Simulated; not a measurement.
## YbSn2Pd: C interstitial

Level of theory: PBEsol, no spin polarisation, scalar-relativistic; plane waves to 420 eV (PAW set soft_2), k-mesh 3×3×2 shifted by half a step.

The relaxed host crystal (no gap at this level of theory):

```xyz
8
Lattice="2.2046 -5.5149 0.0000 2.2046 5.5149 0.0000 0.0000 0.0000 7.2525" Properties=species:S:1:pos:R:3 pbc="T T T"
Yb    2.2046   -0.8054    5.4393
Yb    2.2046    0.8054    1.8131
Sn    2.2046   -3.9944    3.9226
Sn    2.2046    3.9944    0.2963
Sn    2.2046    3.9944    3.3299
Sn    2.2046   -3.9944    6.9561
Pd    2.2046    2.1781    5.4393
Pd    2.2046   -2.1781    1.8131
```

Supercell of 32 atoms, rows of the matrix [[1,1,-1],[1,1,1],[1,-1,0]] times the cell vectors; C interstitial at (0.042, 0.958, 0.750) in fractions of the cell above. Atoms are relaxed at the host's cell, from a start shaken by 0.05 Å near the defect.

Question: How does the lattice relax around the defect?

Answer: Nearest atoms to the added C: relaxed Sn 2.20 Å, Sn 2.20 Å, Yb 2.29 Å, Yb 2.29 Å, Pd 2.39 Å, Sn 3.00 Å, Sn 3.00 Å.

```json
{"charge": "0", "gap of the cell on the mesh (eV)": "0.00"}
```

Formation energy of the neutral defect: 2.92 eV, taking atoms from and to the elements' standard states (no corrections for gases), so it belongs to those chemical potentials alone.

Caveats: 4f shell without a U, which puts 4f levels too near the Fermi level; small supercell, so energies and levels can be off by tenths of an eV; one random start near the defect, so other minima are possible.

Wall-clock times, where recorded: PBEsol single point (32 atoms), 21 s; PBEsol cell relaxation (8 atoms), 73 s; PBEsol relaxation (33 atoms), 12 min. They ran on 8 threads of Arm Neoverse V2. Launch command: `dft run input.yaml --threads 8 --pin off --max-ram 14336MiB --backend cpu --events-out ev --progress --plain --runs-dir out`. Each time covers all that its run computed. The machines were shared with other jobs. The program was a development build.
